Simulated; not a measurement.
# Na₃PaF₈

**What was measured.** A measured cell of tetragonal Na3PaF8 (space group I4/mmm) at 100 K, from the Crystallography Open Database (2014, doi:10.1021/ic402877a), has a, c = 5.441, 10.848 Å and 13.38 Å³/atom.

The computed numbers are results of PBE, scalar-relativistic (no spin polarisation) in a plane-wave PAW code at 420 eV, 6×6×6 k-mesh, Gaussian smearing of 0.05 eV. The datasets are the program's generated set soft_2.

```yaml
crystal:
  lattice:
    - [-2.76941, 2.76941, 5.51685]
    - [2.76941, -2.76941, 5.51685]
    - [2.76941, 2.76941, -5.51685]
  atoms:
    - { symbol: Na, position: [0.75000, 0.25000, 0.50000] }
    - { symbol: Na, position: [0.25000, 0.75000, 0.50000] }
    - { symbol: Na, position: [0.50000, 0.50000, 0.00000] }
    - { symbol: Pa, position: [0.00000, 0.00000, 0.00000] }
    - { symbol: F, position: [0.34797, 0.34797, 0.46325] }
    - { symbol: F, position: [0.34797, 0.88472, 0.00000] }
    - { symbol: F, position: [0.88472, 0.88472, 0.53675] }
    - { symbol: F, position: [0.88472, 0.34797, 0.00000] }
    - { symbol: F, position: [0.65203, 0.11528, 0.00000] }
    - { symbol: F, position: [0.65203, 0.65203, 0.53675] }
    - { symbol: F, position: [0.11528, 0.65203, 0.00000] }
    - { symbol: F, position: [0.11528, 0.11528, 0.46325] }
```

The chain of runs began from a cell as deposited in COD, expanded in volume.

The geometry was relaxed with PBE and stays fixed; the gap of the first row includes a band path, the others are on their meshes. A negative pressure means that the level wants a smaller cell.

| level | k-mesh | gap (eV) | P (GPa) | f electrons (Löwdin) | rough cost (core-min) |
| --- | --- | --- | --- | --- | --- |
| PBE | 6×6×6 | 4.25 | 0.0 | 1.43 | – |
| PBEsol | 6×6×6 | 4.25 | -3.0 | 1.44 | 0.5 |
| LDA | 6×6×6 | 4.22 | -6.8 | 1.44 | 0.5 |
| r²SCAN | 6×6×6, 500 eV | 4.80 | -3.1 | 1.35 | 2.1 |

(1) And under PBE with spin–orbit coupling (6×6×6): gap, pressure?

Answer:

(1) Gap 4.09 eV, pressure -0.2 GPa; cost roughly 4 core-minutes.

**Reading the ladder.**

To first order a pressure P at this geometry moves the equilibrium volume by ΔV/V ≈ P/B0, with B0 = 40 GPa from PBE's equation of state: PBE with spin–orbit coupling −0.18/40.1 = −0.4 %, about 14.0 Å³/atom; r²SCAN −3.06/40.1 = −7.6 %, about 13.0 Å³/atom; PBEsol −3.02/40.1 = −7.5 %, about 13.0 Å³/atom (from 14.10). These are estimates, not relaxations, and those over 6 % overshoot where the cell shrinks, since it stiffens.

The pressures rise from LDA over PBEsol to PBE. The gradient terms favour an uneven density and so weaken the binding; PBEsol's are smaller than PBE's, and LDA has none.

Spin–orbit coupling narrows the gap on the mesh by 0.16 eV: it mixes and splits the levels near the band edges, and the outer parts move into the gap.

**Comparison.** The computed cell (5.539, 11.034 Å, 14.10 Å³/atom) differs from the database's by +5.4 % in volume, about +1.8 % in length. PBE usually overestimates volumes by a few per cent. Spin–orbit coupling, left out, also moves the volume of such heavy elements' compounds.

Pressures are a third of the stress tensor's trace; costs are rough, on shared cores.
